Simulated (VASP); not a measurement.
TePd:

```
Te Pd
1.0
     4.15210    0.00000    0.00000
    -2.07605    3.59582    0.00000
     0.00000    0.00000    5.67190
Te Pd
2 2
Direct
  0.33333 0.66667 0.25000
  0.66667 0.33333 0.75000
  0.00000 0.00000 0.00000
  0.00000 0.00000 0.50000
```

- Program: VASP 6.6.1
- Task: relaxation of cell and atoms
- Functional: PBE
- Potentials or basis: VASP PAW PBE potentials, release 64 (Te, Pd)
- Cutoff: 600 eV
- k mesh: 12 × 12 × 7
- Occupations: methfessel-paxton, width 0.1 eV
- Spin: no spin polarisation

At the start: pressure 4.4 GPa; volume 21.17 Å³/atom.

Task: Where does the relaxation end?

Result: Over 6 steps the energy falls by 11.4 meV/atom and the volume is 22.02 Å³/atom (+4.0 %); space group P6_3/mmc (No. 194, to 0.05 Å).

The path:
| step | energy change (eV) | largest force (eV/Å) | pressure (GPa) | volume (Å³) |
| --- | --- | --- | --- | --- |
| 1 | 0.0000 | 0.0000 | 4.39 | 84.68 |
| 2 | 0.0019 | 0.0000 | -3.77 | 91.99 |
| 3 | -0.0455 | 0.0000 | -0.04 | 88.17 |
| 4 | -0.0455 | 0.0000 | 0.06 | 88.10 |
| 5 | -0.0456 | 0.0000 | 0.05 | 88.09 |
| 6 | -0.0456 | 0.0000 | 0.05 | 88.09 |

Final structure:
```cif
data_structure
_symmetry_space_group_name_H-M 'P 1'
_symmetry_Int_Tables_number 1
_cell_length_a 4.2126
_cell_length_b 4.2126
_cell_length_c 5.7317
_cell_angle_alpha 90.000
_cell_angle_beta 90.000
_cell_angle_gamma 120.000
_cell_volume 88.09
loop_
_atom_site_label
_atom_site_type_symbol
_atom_site_fract_x
_atom_site_fract_y
_atom_site_fract_z
_atom_site_occupancy
Te1 Te 0.33333 0.66667 0.25000 1
Te2 Te 0.66667 0.33333 0.75000 1
Pd1 Pd 0.00000 0.00000 0.00000 1
Pd2 Pd 0.00000 0.00000 0.50000 1
```

Run time: the PBE cell relaxation behind this (4 atoms in its input) took 6.5 min on one MPI rank of Intel Xeon 6975P-C (Granite Rapids). Launch command: `mpirun -np 1 vasp_std > vasp.out`. The host was shared with other jobs.
